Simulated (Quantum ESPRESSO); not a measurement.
**MgZnO2 under changes of volume**

One of the cells (9.921 Å³/atom); the others are scaled copies at fixed shape and fractional positions:

```
CELL_PARAMETERS angstrom
1.52181 0.87862 4.94647
-1.52181 0.87862 4.94647
0.00000 -1.75724 4.94647
ATOMIC_POSITIONS crystal
Zn 0.50000 0.50000 0.50000
Mg 0.00000 0.00000 0.00000
O 0.74709 0.74709 0.74709
O 0.25291 0.25291 0.25291
```

The cell comes from a database or a generator and needn't be the stable form of this composition.

| Item | Value |
| --- | --- |
| Program | Quantum ESPRESSO 7.5 |
| Functional | PBE |
| Potentials or basis | SSSP 1.3 efficiency PBE |
| Cutoff | 748 eV |
| Density cutoff | 5987 eV |
| k mesh | 10 × 10 × 10 |
| Occupations | fermi-dirac, width 0.05 eV |
| Spin | no spin polarisation |

```tsv
volume (Å³/atom)	energy over the lowest point (meV/atom)	pressure (GPa)	gap on the mesh (eV)
9.326	17.26	10.2	2.80
9.524	6.86	6.1	2.65
9.722	1.27	2.4	2.52
9.921	0.00	-0.9	2.39
10.119	2.60	-3.8	2.26
10.318	8.68	-6.4	2.14
10.516	?	?	?
```

What does the run at 10.516 Å³/atom give?

Energy over the lowest point 17.88 meV/atom; pressure -8.8 GPa; gap on the mesh 2.03 eV.

Worked out: A Birch-Murnaghan fit of order 3 (a polynomial in V^(-2/3)) to the other rows has its minimum at 9.88 Å³/atom with B0 = V·E''(V) = 159 GPa and B' = 4.6 at fixed shape and positions, which overstates the stiffness. It gives 17.82 meV/atom at 10.516 Å³/atom, against the run's 17.88, and -dE/dV = -8.6 GPa, against -8.8. A straight line through the other rows of the gap, of slope -6.5 eV per unit of ln V, extrapolates to 2.01 eV, against the run's 2.03.

Energies are extrapolated to zero smearing.

A mesh can miss the band edges.

Run times: 7 timed runs behind this (PBE single point; inputs of 4 atoms) took 99 s to 2.1 min of wall time each (median 1.7 min), on 2 MPI ranks of Intel Xeon Platinum 8259CL (Skylake/Cascade Lake). Launch command: `OMP_NUM_THREADS=1 mpirun -n 2 pw.x -nk 2 -in pw.in > pw.out`. The hosts were shared with other jobs.
